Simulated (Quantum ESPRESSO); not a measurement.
**Al3Pd: phonons at points of the zone under several settings**

```
Pd Al
1.0
     3.94691    0.00000    0.00000
     0.00000    3.94691    0.00000
     0.00000    0.00000    3.94691
Pd Al
1 3
Cartesian
  0.0000 0.0000 0.0000
  1.9735 1.9735 0.0000
  1.9735 0.0000 1.9735
  0.0000 1.9735 1.9735
```

The cell comes from a database or a generator and needn't be the stable form of this composition.

All runs used Quantum ESPRESSO 7.5; potentials GBRV 1.5 LDA; k mesh 7 × 7 × 7; relaxed cell; no spin polarisation; cutoff 612 eV; occupations cold, width 0.2 eV.

```csv
level,point,frequencies (cm⁻¹)
LDA,"Γ (0.000, 0.000, 0.000)",0 0 0 91 91 91 217 217 217 332 332 332
LDA,"M (0.500, 0.500, 0.000)",?
LDA,"R (0.500, 0.500, 0.500)",59i 59i 59i 76 76 76 193 193 319 319 319 379
```

Q: What stands in the row left open?

A: Frequencies 121i 121i 103i 99 194 226 226 229 229 258 316 324 cm⁻¹.

Values marked i are imaginary: the cell is unstable against those modes at that level, or the meshes are too thin.

Caveats: the mesh is thin for the phonons of a metal; some modes are imaginary (some runs); the q point doesn't lie on the k mesh, which can shift a metal's frequencies strongly unless the mesh is converged (some runs).

For the row left open. Caveat: the mesh is thin for the phonons of a metal; some modes are imaginary; the q point doesn't lie on the k mesh, which can shift a metal's frequencies strongly unless the mesh is converged.

Time and hardware: 3 timed runs behind this (LDA phonon) took 1.9 to 3.3 min of wall time each, on 4 MPI ranks of Arm Neoverse V2. The hosts were shared with other jobs.
